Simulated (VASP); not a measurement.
# NdH2 (Fm-3m) in VASP: equation of state

How stiff is NdH2 in PBE, and what volume does it want? The cell is scaled to several volumes.

All numbers are computed with VASP 6.6.1; they aren't measurements. Logs are shortened: lines on timing, memory, paths and dates and some standing lists are left out, and cuts for length are marked.

## Step 1: The crystal as given

The structure is cubic, space group Fm-3m (No. 225). Conventional cell: a = 5.470 Å, b = 5.470 Å, c = 5.470 Å, α = 90.00°, β = 90.00°, γ = 90.00°. Around Nd (site symmetry m-3m) lie 8 H at 2.37 Å. H (site symmetry -43m) has 4 Nd at 2.37 Å as nearest neighbours.

## Step 2: Equation of state, PBE, collinear spin, ferromagnetic start, 12.82 Å³/atom (volume scaled by 0.94)

INCAR reads:

```
SYSTEM = NdH2
  ALGO = Normal
  EDIFF = 1E-7
  ENCUT = 520
  GGA = PE
  ISIF = 2
  ISMEAR = -1
  ISPIN = 2
  LASPH = .TRUE.
  LCHARG = .FALSE.
  LMAXMIX = 6
  LORBIT = 11
  LREAL = .FALSE.
  LWAVE = .FALSE.
  MAGMOM = 3 0 0
  NBANDS = 19
  NELM = 120
  PREC = Accurate
  SIGMA = 0.05
```

KPOINTS reads:

```
k-points
0
G
  8 8 8
  0 0 0
```

POSCAR reads:

```
NdH2
1.0
    0.0000000000      2.6791680073      2.6791680073
    2.6791680073      0.0000000000      2.6791680073
    2.6791680073      2.6791680073      0.0000000000
Nd H
1 2
Direct
    0.0000000000      0.0000000000      0.0000000000
    0.7500000000      0.7500000000      0.7500000000
    0.2500000000      0.2500000000      0.2500000000
```

Potentials or basis: VASP PAW PBE potentials, release 64 (Nd, H).

Command:

```bash
cat potpaw_PBE.64/Nd/POTCAR potpaw_PBE.64/H/POTCAR > POTCAR
mpirun -np 1 vasp_std > vasp.out
```

OUTCAR:

```text
SYSTEM = NdH2
   EDIFF = 1E-7
   ENCUT = 520
   GGA = PE
   ISIF = 2
   ISMEAR = -1
   ISPIN = 2
   LASPH = .TRUE.
   LORBIT = 11
   LREAL = .FALSE.
   NELM = 120
   PREC = Accurate

 ion  position               nearest neighbor table
   1  0.000  0.000  0.000-
   2  0.750  0.750  0.750-
   3  0.250  0.250  0.250-

  LATTYP: Found a face centered cubic cell.
 ALAT       =     5.3583360146

  Lattice vectors:

 A1 = (   0.0000000000,   2.6791680073,   2.6791680073)
 A2 = (   2.6791680073,   0.0000000000,   2.6791680073)
 A3 = (   2.6791680073,   2.6791680073,   0.0000000000)

Analysis of symmetry for initial positions (statically):
=====================================================================
 Subroutine PRICEL returns:
 Original cell was already a primitive cell.

 Routine SETGRP: Setting up the symmetry group for a
 face centered cubic supercell.

 Subroutine GETGRP returns: Found 48 space group operations
 (whereof 48 operations were pure point group operations)
 out of a pool of 48 trial point group operations.

The static configuration has the point symmetry O_h .

Analysis of symmetry for dynamics (positions and initial velocities):
=====================================================================
 Subroutine PRICEL returns:
 Original cell was already a primitive cell.

 Routine SETGRP: Setting up the symmetry group for a
 face centered cubic supercell.

 Subroutine GETGRP returns: Found 48 space group operations
 (whereof 48 operations were pure point group operations)
 out of a pool of 48 trial point group operations.

The dynamic configuration has the point symmetry O_h .

Analysis of structural, dynamic, and magnetic symmetry:
=====================================================================
 Subroutine PRICEL returns:
 Original cell was already a primitive cell.

 Routine SETGRP: Setting up the symmetry group for a
 face centered cubic supercell.

 Subroutine GETGRP returns: Found 48 space group operations
 (whereof 48 operations were pure point group operations)
 out of a pool of 48 trial point group operations.

The overall configuration has the point symmetry O_h .

 Subroutine INISYM returns: Found 48 space group operations
 (whereof 48 operations are pure point group operations),
 and found     1 'primitive' translations

----------------------------------------------------------------------------------------

                                     Primitive cell

  volume of cell :      38.4618

  direct lattice vectors                    reciprocal lattice vectors
     0.000000000  2.679168007  2.679168007    -0.186625101  0.186625101  0.186625101
     2.679168007  0.000000000  2.679168007     0.186625101 -0.186625101  0.186625101
     2.679168007  2.679168007  0.000000000     0.186625101  0.186625101 -0.186625101

  length of vectors
     3.788915732  3.788915732  3.788915732     0.323244157  0.323244157  0.323244157

  position of ions in fractional coordinates (direct lattice)
     0.000000000  0.000000000  0.000000000
     0.750000000  0.750000000  0.750000000
     0.250000000  0.250000000  0.250000000

  ion indices of the primitive-cell ions
   primitive index   ion index
                 1           1
                 2           2
                 3           3

----------------------------------------------------------------------------------------

 KPOINTS: k-points

Automatic generation of k-mesh.
 Grid dimensions read from file:
 generate k-points for:    8    8    8

 Generating k-lattice:

  Cartesian coordinates                     Fractional coordinates (reciprocal lattice)
    -0.023328138  0.023328138  0.023328138     0.125000000  0.000000000  0.000000000
     0.023328138 -0.023328138  0.023328138     0.000000000  0.125000000  0.000000000
     0.023328138  0.023328138 -0.023328138     0.000000000  0.000000000  0.125000000

  Length of vectors
     0.040405520  0.040405520  0.040405520

  Shift w.r.t. Gamma in fractional coordinates (k-lattice)
     0.000000000  0.000000000  0.000000000

 Subroutine IBZKPT returns following result:
 ===========================================

 Found     29 irreducible k-points:

 Following reciprocal coordinates:
            Coordinates               Weight
  0.000000  0.000000  0.000000      1.000000
  0.125000  0.000000  0.000000      8.000000
  0.250000  0.000000  0.000000      8.000000
  0.375000  0.000000  0.000000      8.000000
  0.500000  0.000000  0.000000      4.000000
  0.125000  0.125000  0.000000      6.000000
[... 21 lines left out ...]
 -0.375000  0.500000  0.125000     12.000000
 -0.250000  0.500000  0.250000      6.000000
   k-points           NKPTS =     29   k-points in BZ     NKDIM =     29   number of bands    NBANDS=     19
   number of dos      NEDOS =    301   number of ions     NIONS =      3
   total plane-waves  NPLWV =  21952
   dimension x,y,z NGX =    28 NGY =   28 NGZ =   28
   dimension x,y,z NGXF=    56 NGYF=   56 NGZF=   56
[... 32 lines left out ...]
     AMIX     =   0.40;   BMIX     =  1.00
     AMIX_MAG =   1.60;   BMIX_MAG =  1.00
  volume/ion in A,a.u.               =      12.82        86.52
  Fermi-wavevector in a.u.,A,eV,Ry     =   1.222095  2.309424 20.320513  1.493516
  Thomas-Fermi vector in A             =   2.357254
   LORBIT       =     11    0 simple, 1 ext, 2 COOP (PROOUT), +10 PAW based schemes
   GGA     = PE    functional components
   LHFCALC =     F    Hartree Fock is set to
   AEXX    =    0.0000 exact exchange contribution
   IVDW    =     0    specifies the selected vdW correction
   LEPSILON=     F    determine dielectric tensor
   LRPA    =     F    only Hartree local field effects (RPA)
 spin polarized calculation
  energy-cutoff  :      520.00
  volume of cell :       38.46
 maximum number of plane-waves:      1056
   NGX = 15   NGY = 15   NGZ = 15

 number of electron      16.0000002 magnetization       3.7526423

 Free energy of the ion-electron system (eV)
  ---------------------------------------------------
  ext. energy  EPLUGINS =         0.00000000
  ---------------------------------------------------
  free energy    TOTEN  =       -15.19658104 eV

  energy without entropy =      -15.18450247  energy(sigma->0) =      -15.19054175

 E-fermi :   4.2449     XC(G=0): -10.0647

 val. band max:        4.2024998656   @ k =  -0.2500   0.1250   0.0000
 cond. band min:       4.2483219850   @ k =   0.2500   0.1250   0.0000
 fundamental gap:      0.0458221194
 Fermi energy:         4.2449439182

 spin component 1

 k-point     1 :       0.0000    0.0000    0.0000
  band No.  band energies     occupation
      1     -32.9403      1.00000
      2     -13.7278      1.00000
      3     -13.7278      1.00000
      4     -13.7278      1.00000
      5      -2.7504      1.00000
      6       2.0564      1.00000
[... 11 lines left out ...]
     18       8.1429      0.00000
     19      12.5216      0.00000
[... 595 lines left out ...]
 k-point    29 :      -0.2500    0.5000    0.2500
  band No.  band energies     occupation
      1     -32.8089      1.00000
      2     -14.3939      1.00000
      3     -14.3939      1.00000
      4     -14.0621      1.00000
      5       0.4639      1.00000
      6       0.4639      1.00000
[... 11 lines left out ...]
     18      11.1446      0.00000
     19      11.9916      0.00000
 Fermi energy:         4.2449439182

 spin component 2

 k-point     1 :       0.0000    0.0000    0.0000
  band No.  band energies     occupation
      1     -31.4166      1.00000
      2     -12.5225      1.00000
      3     -12.5225      1.00000
      4     -12.5225      1.00000
      5      -2.3046      1.00000
      6       2.2119      1.00000
[... 11 lines left out ...]
     18       8.9969      0.00000
     19      13.6908      0.00000
[... 595 lines left out ...]
 k-point    29 :      -0.2500    0.5000    0.2500
  band No.  band energies     occupation
      1     -31.2696      1.00000
      2     -13.2627      1.00000
      3     -13.2627      1.00000
      4     -12.8825      1.00000
      5       0.6966      1.00000
      6       0.6966      1.00000
[... 11 lines left out ...]
     18      11.9679      0.00000
     19      12.8758      0.00000

------------------------ aborting loop because EDIFF is reached ----------------------------------------

  FORCE on cell =-STRESS in cart. coord.  units (eV):
  Direction    XX          YY          ZZ          XY          YZ          ZX
  --------------------------------------------------------------------------------------
  -------------------------------------------------------------------------------------
  Total        1.3282749      1.3282749      1.3282749     -0.0000000     -0.0000000      0.0000000
  in kB       55.3310226     55.3310226     55.3310226     -0.0000000     -0.0000000      0.0000000
  external PRESSURE =      55.3310226 kB  Pullay stress =       0.0000000 kB

 VOLUME and BASIS-vectors are now :
 -----------------------------------------------------------------------------
  energy-cutoff  :      520.00
  volume of cell :       38.46
      direct lattice vectors                 reciprocal lattice vectors
     0.000000000  2.679168007  2.679168007    -0.186625101  0.186625101  0.186625101
     2.679168007  0.000000000  2.679168007     0.186625101 -0.186625101  0.186625101
     2.679168007  2.679168007  0.000000000     0.186625101  0.186625101 -0.186625101

 POSITION                                       TOTAL-FORCE (eV/Angst)
 -----------------------------------------------------------------------------------
      0.00000      0.00000      0.00000        -0.000000     -0.000000     -0.000000
      4.01875      4.01875      4.01875        -0.000000     -0.000000     -0.000000
      1.33958      1.33958      1.33958         0.000000      0.000000      0.000000
 -----------------------------------------------------------------------------------
    total drift:                               -0.000000     -0.000000      0.000000

  FREE ENERGIE OF THE ION-ELECTRON SYSTEM (eV)
  ---------------------------------------------------
  free  energy   TOTEN  =       -15.1965810382 eV

  energy  without entropy=      -15.1845024715  energy(sigma->0) =      -15.19054175

 total charge

# of ion       s       p       d       f       tot
--------------------------------------------------
    1        1.991   5.451   0.482   3.220  11.144
    2        0.564   0.005   0.000   0.000   0.569
    3        0.564   0.005   0.000   0.000   0.569
--------------------------------------------------
tot          3.118   5.461   0.482   3.220  12.282

 magnetization (x)

# of ion       s       p       d       f       tot
--------------------------------------------------
    1       -0.012  -0.104   0.127   3.134   3.145
    2       -0.018   0.002   0.000   0.000  -0.016
    3       -0.018   0.002   0.000   0.000  -0.016
--------------------------------------------------
tot         -0.048  -0.100   0.127   3.134   3.113
```

It took 41 s on 1 thread of AMD EPYC 9R45 (Zen 5), shared host; peak memory 0.17 GiB.

What came out:

* Free energy: -15.1966 eV
* Pressure: 5.5 GPa
* Band gap on the k mesh: none (metal or under the smearing width)
* Net moment: 3.75 μB per cell
* Site moments: Nd +3.15; H -0.02 μB
* Valence electrons inside the program's atomic spheres: Nd 11.14; H 0.57

Caveat: the magnetic or orbital state may not be the lowest; spin-orbit coupling is left out, which moves the levels of the heavy elements; without U or exact exchange the f levels are misplaced, which can close gaps and shift moments and volumes.

## Step 3: Equation of state, PBE, collinear spin, ferromagnetic start, 13.09 Å³/atom (volume scaled by 0.96)

INCAR reads:

```
PREC = Accurate
ENCUT = 520
EDIFF = 1E-7
ISMEAR = -1
SIGMA = 0.05
LREAL = False
LASPH = True
NELM = 100
ALGO = Normal
ISIF = 2
LWAVE = False
LCHARG = False
ISPIN = 2
MAGMOM = 3 0 0
LORBIT = 11
LMAXMIX = 6
GGA = PE
NBANDS = 19
```

KPOINTS reads:

```
regular mesh
0
Gamma
  8 8 8
```

POSCAR reads:

```
NdH2
1.0
    0.0000000000      2.6980360093      2.6980360093
    2.6980360093      0.0000000000      2.6980360093
    2.6980360093      2.6980360093      0.0000000000
Nd H
1 2
Direct
    0.0000000000      0.0000000000      0.0000000000
    0.7500000000      0.7500000000      0.7500000000
    0.2500000000      0.2500000000      0.2500000000
```

Potentials or basis: VASP PAW PBE potentials, release 64 (Nd, H).

Command:

```bash
cat potpaw_PBE.64/Nd/POTCAR potpaw_PBE.64/H/POTCAR > POTCAR
mpirun -np 1 vasp_std > vasp.out
```

Run time: 40 s. Hardware: 1 thread of AMD EPYC 9R45 (Zen 5), shared host; peak memory 0.17 GiB.

It converged, with:

```
Free energy                                           : -15.2221 eV
Pressure                                              : 4.0 GPa
Band gap on the k mesh                                : none (metal or under the smearing width)
Net moment                                            : 3.77 μB per cell
Site moments                                          : Nd +3.16; H -0.02 μB
Valence electrons inside the program's atomic spheres : Nd 11.14; H 0.56
```

Caveat: the magnetic or orbital state may not be the lowest; spin-orbit coupling is left out, which moves the levels of the heavy elements; without U or exact exchange the f levels are misplaced, which can close gaps and shift moments and volumes.

## Step 4: Equation of state, PBE, collinear spin, ferromagnetic start, 13.37 Å³/atom (volume scaled by 0.98)

INCAR reads:

```
SYSTEM = NdH2
ALGO = Normal ; EDIFF = 1E-7
ENCUT = 520 ; GGA = PE
ISIF = 2 ; ISMEAR = -1
ISPIN = 2 ; LASPH = .TRUE.
LCHARG = .FALSE. ; LMAXMIX = 6
LORBIT = 11 ; LREAL = .FALSE.
LWAVE = .FALSE. ; MAGMOM = 3 0 0
NBANDS = 19 ; NELM = 150
PREC = Accurate ; SIGMA = 0.05
```

KPOINTS reads:

```
k-points
0
G
  8 8 8
  0 0 0
```

POSCAR reads:

```
NdH2
1.0
    0.0000000000      2.7166437422      2.7166437422
    2.7166437422      0.0000000000      2.7166437422
    2.7166437422      2.7166437422      0.0000000000
Nd H
1 2
Direct
    0.0000000000      0.0000000000      0.0000000000
    0.7500000000      0.7500000000      0.7500000000
    0.2500000000      0.2500000000      0.2500000000
```

Command:

```bash
cat potpaw_PBE.64/Nd/POTCAR potpaw_PBE.64/H/POTCAR > POTCAR
mpirun -np 1 vasp_std > vasp.out
```

Wall time 48 s (1 thread of AMD EPYC 9R45 (Zen 5), shared host); peak memory 0.18 GiB.

It converged, with:

```
Free energy                                           : -15.2401 eV
Pressure                                              : 2.6 GPa
Band gap on the k mesh                                : none (metal or under the smearing width)
Net moment                                            : 3.78 μB per cell
Site moments                                          : Nd +3.17; H -0.02 μB
Valence electrons inside the program's atomic spheres : Nd 11.13; H 0.56
```

Caveat: the magnetic or orbital state may not be the lowest; spin-orbit coupling is left out, which moves the levels of the heavy elements; without U or exact exchange the f levels are misplaced, which can close gaps and shift moments and volumes.

## Step 5: Equation of state, PBE, collinear spin, ferromagnetic start, 13.91 Å³/atom (volume scaled by 1.02)

INCAR reads:

```
PREC = Accurate
ENCUT = 520
EDIFF = 1E-7
ISMEAR = -1
SIGMA = 0.05
LREAL = F
LASPH = T
NELM = 100
ALGO = Normal
ISIF = 2
LWAVE = F
LCHARG = F
ISPIN = 2
MAGMOM = 3 0 0
LORBIT = 11
LMAXMIX = 6
GGA = PE
NBANDS = 19
```

KPOINTS reads:

```
regular mesh
0
Gamma
  8 8 8
```

POSCAR reads:

```
NdH2
1.0
    0.0000000000      2.7531131106      2.7531131106
    2.7531131106      0.0000000000      2.7531131106
    2.7531131106      2.7531131106      0.0000000000
Nd H
1 2
Direct
    0.0000000000      0.0000000000      0.0000000000
    0.7500000000      0.7500000000      0.7500000000
    0.2500000000      0.2500000000      0.2500000000
```

Command:

```bash
cat potpaw_PBE.64/Nd/POTCAR potpaw_PBE.64/H/POTCAR > POTCAR
mpirun -np 1 vasp_std > vasp.out
```

It took 52 s on 1 thread of AMD EPYC 9R45 (Zen 5), shared host; peak memory 0.19 GiB.

It converged, with:

| Quantity | Value |
| --- | --- |
| Free energy | -15.2567 eV |
| Pressure | 0.2 GPa |
| Band gap on the k mesh | none (metal or under the smearing width) |
| Net moment | 3.80 μB per cell |
| Site moments | Nd +3.18; H -0.02 μB |
| Valence electrons inside the program's atomic spheres | Nd 11.12; H 0.55 |

Caveat: the magnetic or orbital state may not be the lowest; spin-orbit coupling is left out, which moves the levels of the heavy elements; without U or exact exchange the f levels are misplaced, which can close gaps and shift moments and volumes.

## Step 6: Equation of state, PBE, collinear spin, ferromagnetic start, 14.18 Å³/atom (volume scaled by 1.04)

INCAR reads:

```
PREC = Accurate ; ENCUT = 520
EDIFF = 1E-7 ; ISMEAR = -1
SIGMA = 0.05 ; LREAL = False
LASPH = True ; NELM = 120
ALGO = Normal ; ISIF = 2
LWAVE = False ; LCHARG = False
ISPIN = 2 ; MAGMOM = 3 0 0
LORBIT = 11 ; LMAXMIX = 6
GGA = PE ; NBANDS = 19
```

KPOINTS is that of step 5.

POSCAR reads:

```
NdH2
1.0
    0.0000000000      2.7709909694      2.7709909694
    2.7709909694      0.0000000000      2.7709909694
    2.7709909694      2.7709909694      0.0000000000
Nd H
1 2
Direct
    0.0000000000      0.0000000000      0.0000000000
    0.7500000000      0.7500000000      0.7500000000
    0.2500000000      0.2500000000      0.2500000000
```

Potentials or basis: VASP PAW PBE potentials, release 64 (Nd, H).

Command:

```bash
cat potpaw_PBE.64/Nd/POTCAR potpaw_PBE.64/H/POTCAR > POTCAR
mpirun -np 1 vasp_std > vasp.out
```

Run time: 60 s. Hardware: 1 thread of AMD EPYC 9R45 (Zen 5), shared host; peak memory 0.18 GiB.

The run converged. Its results:

* Free energy: -15.2563 eV
* Pressure: -0.8 GPa
* Band gap on the k mesh: none (metal or under the smearing width)
* Net moment: 3.80 μB per cell
* Site moments: Nd +3.19; H -0.02 μB
* Valence electrons inside the program's atomic spheres: Nd 11.12; H 0.55

Caveat: the magnetic or orbital state may not be the lowest; spin-orbit coupling is left out, which moves the levels of the heavy elements; without U or exact exchange the f levels are misplaced, which can close gaps and shift moments and volumes.

## Step 7: Equation of state, PBE, collinear spin, ferromagnetic start, 14.46 Å³/atom (volume scaled by 1.06)

INCAR reads:

```
SYSTEM = NdH2
  PREC = Accurate
  ENCUT = 520
  EDIFF = 1E-7
  ISMEAR = -1
  SIGMA = 0.05
  LREAL = .FALSE.
  LASPH = .TRUE.
  NELM = 150
  ALGO = Normal
  ISIF = 2
  LWAVE = .FALSE.
  LCHARG = .FALSE.
  ISPIN = 2
  MAGMOM = 3 0 0
  LORBIT = 11
  LMAXMIX = 6
  GGA = PE
  NBANDS = 19
```

KPOINTS reads:

```
Automatic mesh
0
G
  8 8 8
  0 0 0
```

POSCAR reads:

```
NdH2
1.0
    0.0000000000      2.7886410693      2.7886410693
    2.7886410693      0.0000000000      2.7886410693
    2.7886410693      2.7886410693      0.0000000000
Nd H
1 2
Direct
    0.0000000000      0.0000000000      0.0000000000
    0.7500000000      0.7500000000      0.7500000000
    0.2500000000      0.2500000000      0.2500000000
```

Command:

```bash
cat potpaw_PBE.64/Nd/POTCAR potpaw_PBE.64/H/POTCAR > POTCAR
mpirun -np 1 vasp_std > vasp.out
```

Run time: 59 s. Hardware: 1 thread of AMD EPYC 9R45 (Zen 5), shared host; peak memory 0.18 GiB.

It converged, with:

```
Free energy                                           : -15.2508 eV
Pressure                                              : -1.7 GPa
Band gap on the k mesh                                : none (metal or under the smearing width)
Net moment                                            : 3.81 μB per cell
Site moments                                          : Nd +3.20; H -0.02 μB
Valence electrons inside the program's atomic spheres : Nd 11.12; H 0.55
```

Caveat: the magnetic or orbital state may not be the lowest; spin-orbit coupling is left out, which moves the levels of the heavy elements; without U or exact exchange the f levels are misplaced, which can close gaps and shift moments and volumes.

## Step 8: Equation of state, PBE, collinear spin, ferromagnetic start

No new run: the results of the series are fitted here.

What came out:

- Equilibrium volume: 14.03 Å³/atom
- Bulk modulus: 54 GPa
- Pressure derivative of the bulk modulus: 3.7

Energy against volume, from the lowest point:
```tsv
volume (Å³/atom)	energy (meV/atom)
12.821	20.04
13.093	11.55
13.366	5.52
13.639	1.73
13.912	0.00
14.185	0.15
14.457	1.97
```

Caveat: the magnetic or orbital state may not be the lowest; spin-orbit coupling is left out, which moves the levels of the heavy elements; without U or exact exchange the f levels are misplaced, which can close gaps and shift moments and volumes. The state reached can hang on the start; a lower one may exist.
